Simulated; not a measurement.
# What is wrong with this input? (TaO₂)

Intended: TaO₂, PBEsol, plane waves and PAW. The input:

```yaml
crystal:
  lattice:
    - [9.4621383771, 0.0, 0.0]
    - [0.0, 9.4621383771, 0.0]
    - [0.0, 0.0, 5.4350453629]
  atoms:
    - { symbol: Ta, position: [0.0, 0.0, 0.5] }
    - { symbol: Ta, position: [0.5, 0.5, 0.0] }
    - { symbol: O, position: [0.714724, 0.285276, 0.5] }
    - { symbol: O, position: [0.285276, 0.714724, 0.5] }
    - { symbol: O, position: [0.214724, 0.214724, 0.0] }
    - { symbol: O, position: [0.785276, 0.785276, 0.0] }
basis:
  ecutwfc: 420
kpoints:
  mp_grid: { grid: [2, 2, 4] }
hamiltonian:
  xc: pbesol
scf:
  occupations: { method: gaussian, width: 0.1 }
  max_iter: 67
output:
  forces: true
  stress: true
  eigenvalues: true
```

Command:

```bash
dft run input.yaml --threads 1 --pin off --max-ram 2560MiB --backend cpu --events-out ev --progress --plain --runs-dir out
```

The program printed (HF is the Harris–Foulkes energy, dr2 the density residual in eV):

```text
band count auto-derived: 32, from the close of a first SCF at 31 (N_el = 50.0; filled up to band 25; 31 by the electrons, moments and atoms)
Pseudopotential: Ta, paw, valence charge 13, recommended cutoff 420 eV (normal)
Pseudopotential: O, paw, valence charge 6, recommended cutoff 420 eV (normal)
Crystal: 6 atoms, lattice volume = 486.611 Å³
Basis set: ecut = 420 eV, 9515 PW (Γ), exchange–correlation on 128×128×80 points (8 copies of the dense FFT grid, shifted against one another)
Bands: 31, of which v1, the nominal top of the filled ones, is band 25 counted from 1 (24 counted from 0)
Symmetry: 16 space group operations
Space group: P42/mnm (ITA 136), of the structure as read, at distance tolerance 7.9e-5 Å
k-points: 9 of 16
PAW frozen core: Ta, regenerated for the run's functional, and the local potential with it (the file was generated under x = pbe(κ = 0.804, μ = 0.2195), c = pbe(β = 0.0667))
PAW frozen core: O, regenerated for the run's functional, and the local potential with it (the file was generated under x = pbe(κ = 0.804, μ = 0.2195), c = pbe(β = 0.0667))
Initial density: superposition of atomic densities, corrected by the library's trained network
SCF iter   1: HF=-21819.733841 eV  Δρ=2.14e-1  dr2=5.63e2
SCF iter   2: HF=-21875.516470 eV  Δρ=1.77e-1  dr2=2.33e2
SCF iter   3: HF=-21856.628652 eV  Δρ=1.35e-1  dr2=1.89e2
SCF iter   4: HF=-21832.194747 eV  Δρ=1.04e-1  dr2=1.34e2
   ...
SCF iter  29: HF=-21813.872761 eV  Δρ=1.67e-5  dr2=1.36e-6
SCF iter  30: HF=-21813.872761 eV  Δρ=5.04e-6  dr2=1.59e-7
SCF iter  31: F=-21813.872761 eV  HF=-21813.872761 eV  Δρ=4.28e-6  dr2=7.83e-8
SCF 1, on 31 bands, converged in 31 iterations: F = -21813.872761 eV; the run's SCF on all bands comes behind
The result of the SCF on 31 bands, without a stress, told ahead of the SCF on all bands, whose result is the run's:
SCF converged after 31 iterations
Free energy (F): -21813.872761 eV
E sigma→0 (E₀):  -21813.744252 eV
Entropy (-TS):   -0.257019 eV (-42.837 meV/atom)
Fermi energy:    -3.752763 eV
--- Forces (eV/Å), atoms counted from 1 ---
  atom   1  Ta     0.00000000    -0.00000000     0.00000000
  atom   2  Ta     0.00000000     0.00000000     0.00000000
  atom   3  O     -0.12791249     0.12791249     0.00000000
  atom   4  O      0.12791249    -0.12791249     0.00000000
  atom   5  O     -0.12791249    -0.12791249     0.00000000
  atom   6  O      0.12791249     0.12791249     0.00000000
```

**Question.** The run converged, but its numbers aren't those of the intended crystal and state. Why?

**Answer.** The fault is lattice vectors in bohr read as angstrom. Every length is 1.89 times too long, so the atoms are nearly free. The cure is the vectors in angstrom.

The change to the input (which also takes the mesh and iteration limit of the reference run):

```diff
 crystal:
   lattice:
-    - [9.4621383771, 0.0, 0.0]
-    - [0.0, 9.4621383771, 0.0]
-    - [0.0, 0.0, 5.4350453629]
+    - [5.007146, 0.0, 0.0]
+    - [0.0, 5.007146, 0.0]
+    - [0.0, 0.0, 2.876101]
 kpoints:
-  mp_grid: { grid: [2, 2, 4] }
+  mp_grid: { grid: [8, 8, 12] }
 scf:
-  max_iter: 67
```

The mended run converges, with a pressure of -8.28 GPa, a largest force of 0.183 eV/Å. The faulty run's energy lay 8.04 eV per atom higher.

The mended run took 9.8 s on 1 thread of Oxide Virtual Turin-like Processor (Zen 5), on a shared host, peak memory 0.48 GiB.